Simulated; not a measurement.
ThIr3B2

The computed numbers are results of PBE, scalar-relativistic (no spin polarisation) in a plane-wave PAW code at 420 eV, Γ-centred 6×6×10 mesh, 0.05 eV Gaussian smearing; PAW files: the program's generated set soft_2.

```
CELL_PARAMETERS angstrom
5.49442 0.00000 0.00000
-2.74721 4.75831 0.00000
0.00000 0.00000 3.23063
ATOMIC_POSITIONS crystal
Th 0.00000 0.00000 0.00000
B 0.33333 0.66667 0.00000
B 0.66667 0.33333 0.00000
Ir 0.50000 0.00000 0.50000
Ir 0.50000 0.50000 0.50000
Ir 0.00000 0.50000 0.50000
```

The chain of runs began from a cell as deposited in COD, expanded in volume.

The cell has space group P6/mmm (read at 0.01 Å). In it the stress is 0.00, 0.00, 0.00, 0.00, 0.00, 0.00 GPa and the largest force component 0.000 eV/Å. Each change below starts from this cell, without further relaxation. Stress is in GPa, positive in compression, in the order xx, yy, zz, yz, xz, xy; energies are counted from the cell above and are free energies with the smearing's entropy, which match forces and stress in a metal.

What happens when atom 4 (Ir) is moved by 0.08 Å along y?

The energy changes by 66.3 meV per cell, and the force on it along the shift is -1.650 eV/Å (−F/u = 20.62 eV/Å²). Stress: 0.45, 0.88, 0.17, 0.00, 0.00, 0.00.
```
atom  Fx (eV/Å)      Fy     Fz
 Th1      0.000   0.056  0.000
  B2      0.000   0.063  0.000
  B3      0.000   0.099  0.000
 Ir4      0.000  -1.650  0.000
 Ir5     -0.308   0.716  0.000
 Ir6      0.308   0.716  0.000
```
In a harmonic crystal the energy would rise by −½F·u = ½ × 20.62 × 0.08² eV = 66.0 meV, which matches.

One atom was moved along a Cartesian axis, and these forces appeared. Which atom, and about how far?
| atom | Fx (eV/Å) | Fy | Fz |
| --- | --- | --- | --- |
| Th1 | 0.062 | 0.048 | 0.000 |
| B2 | 0.035 | -0.025 | 0.000 |
| B3 | 0.048 | -0.029 | 0.000 |
| Ir4 | 0.190 | -0.185 | 0.000 |
| Ir5 | -0.908 | 0.226 | 0.000 |
| Ir6 | 0.574 | -0.034 | 0.000 |

Atom 5 (Ir) is moved by 0.05 Å along x; the energy changes by 22.7 meV per cell.

What stress follows from an engineering strain of -2 % in xx, atoms carried along?

10.10, 3.01, 3.84, 0.00, 0.00, 0.00 GPa; the energy changes by 51.8 meV per cell.
The change of the stress over the strain gives a clamped-atom stiffness of about 505 GPa for this component, a secant value that lies under the elastic constant in tension and over it in compression, by several per cent for each per cent of strain.
In a harmonic crystal the energy would rise by V(½Cε² − σ₀ε), with σ₀ the stress of the unstrained cell, = 53.2 meV, which matches.

What stress follows from an engineering strain of 1 % in xy, atoms carried along?

0.02, 0.04, 0.01, 0.00, 0.00, -1.61 GPa; the energy changes by 4.2 meV per cell.
The change of the stress over the strain gives a clamped-atom stiffness of about 161 GPa for this component.
In a harmonic crystal the energy would rise by V(½Cε² − σ₀ε), with σ₀ the stress of the unstrained cell, = 4.2 meV, which matches.

All atoms and the cell are disturbed at random:
```xyz
6
Lattice="5.3551 -0.0264 0.0198 -2.7004 4.8678 0.0362 0.0116 0.0313 3.1825" Properties=species:S:1:pos:R:3 pbc="T T T"
Th   -0.0850   -0.0041   -0.0264
B     0.0538    3.3172    0.0707
B     2.6342    1.5369    0.0567
Ir    2.6172   -0.0337    1.5591
Ir    1.4193    2.3016    1.5778
Ir   -1.3125    2.6118    1.6478
```
Give the energy change, the stress and the forces.

821.8 meV per cell; stress 13.86, 5.84, 10.13, -1.56, -1.70, 2.77 GPa.
| atom | Fx (eV/Å) | Fy | Fz |
| --- | --- | --- | --- |
| Th1 | 0.442 | 0.215 | 0.016 |
| B2 | -0.557 | -0.903 | -0.458 |
| B3 | 0.744 | 0.499 | -0.693 |
| Ir4 | 2.180 | 1.111 | 0.519 |
| Ir5 | -2.195 | 1.893 | 0.458 |
| Ir6 | -0.614 | -2.815 | 0.158 |

All atoms and the cell are disturbed at random:
```xyz
6
Lattice="5.4541 -0.0051 0.0532 -2.7315 4.7697 0.0099 0.0313 0.0248 3.2344" Properties=species:S:1:pos:R:3 pbc="T T T"
Th    0.0627   -0.1301   -0.0384
B    -0.1032    3.1996   -0.0073
B     2.6924    1.5485    0.2307
Ir    2.9373    0.0331    1.5959
Ir    1.2630    2.4781    1.6955
Ir   -1.3601    2.4373    1.5014
```
Give the energy change, the stress and the forces.

916.2 meV per cell; stress 8.53, 8.26, 6.90, -3.15, -1.86, -1.61 GPa.
| atom | Fx (eV/Å) | Fy | Fz |
| --- | --- | --- | --- |
| Th1 | -0.150 | 1.116 | -0.114 |
| B2 | 0.608 | -0.144 | 0.286 |
| B3 | -0.540 | 0.542 | -2.177 |
| Ir4 | -2.519 | 0.417 | 1.049 |
| Ir5 | 2.793 | -2.553 | 0.001 |
| Ir6 | -0.192 | 0.623 | 0.956 |

No spin–orbit coupling, a notable omission for heavy elements. The cell is a metal with an odd number of electrons, and spin polarisation wasn't tried.

The response to moving an iridium atom is carried mainly by the other iridium atoms. When Ir4 feels -1.650 eV/Å, Ir5 and Ir6 each take up 0.716 eV/Å along the shift, while thorium and boron receive little. This fits a kagome net with short Ir–Ir contacts and overlapping 5d states. The small force on boron doesn't prove weak Ir–B bonding, because it is a net response summed over periodic images.

The same shift leaves a compressive stress, largest along the displacement, as expected of anharmonic bonds that stiffen when shortened. Compression along x raises the stress along c more than along y (3.84 against 3.01 GPa), probably because the oblique Ir–B contacts link in-plane and axial strain. Under homogeneous strain, inversion symmetry holds thorium and iridium in place, so only boron can relax internally and soften the lattice.

The restoring forces show resistance to these cell-periodic displacements, but don't exclude an instability that needs a larger cell.

Timing: 7 timed runs behind this (PBE single point; inputs of 6 atoms) took 2.9 to 20 s of wall time each (median 7.2 s), on 4 threads of Arm Neoverse V2. Launch command: `dft run input.yaml --threads 4 --pin off --max-ram 8192MiB --backend cpu --events-out ev --progress --plain --runs-dir out`. The hosts were shared, and the program was a development build.
